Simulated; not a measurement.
**What a change of settings does to a run on InBi**

The cell is COD entry 1527698, as deposited and not checked against the literature; nothing was relaxed. It differs from other determinations. The listed cell was then made from it by scaling, straining or moving an atom.

First run: DFT, PBE, PAW with the program's default frozen-core files, scalar-relativistic.

Command: `dft run input.yaml --threads 1 --pin off --max-ram 4096MiB --backend cpu --events-out ev --progress --plain --runs-dir out` The run took 35 s on 1 thread of AMD EPYC (Zen 3), with other jobs on the host, peak memory 0.6 GiB.

```yaml
crystal:
  lattice:
    - [4.9217743439, 0.0, 0.0]
    - [0.0, 4.9217743439, 0.0]
    - [0.0, 0.0, 4.7812087854]
  atoms:
    - { symbol: In, position: [0.0, 0.0, 0.0] }
    - { symbol: In, position: [0.5, 0.5, 0.0] }
    - { symbol: Bi, position: [0.0, 0.5, 0.3855] }
    - { symbol: Bi, position: [0.5, 0.0, 0.6145] }
kpoints:
  mp_grid: { grid: [8, 8, 9] }
scf:
  occupations: { method: fermi_dirac, width: 0.05 }
hamiltonian:
  xc: pbe
  pseudopotentials: { kind: paw }
output:
  forces: true
  stress: true
  eigenvalues: true
  efg: { contact_densities: true }
  write_density: true
  write_potential: true
  elf: true
  volumetric_format: npy
```

Result: converged; pressure 3.86 GPa; largest force 0.398 eV/Å; no gap on the k mesh; 6 SCF iterations.

Spin–orbit coupling is left out, though it moves levels of the heavy atoms by tenths of an eV or more.

The input is then changed:

```diff
@@ -14,5 +14,5 @@
   occupations: { method: fermi_dirac, width: 0.05 }
 hamiltonian:
-  xc: pbe
+  xc: lda
   pseudopotentials: { kind: paw }
 output:
```

**Question.** Predict the outcome of the changed run.

**Answer.** It converged; pressure -0.64 GPa; largest force 0.155 eV/Å; no gap on the k mesh; 7 SCF iterations.
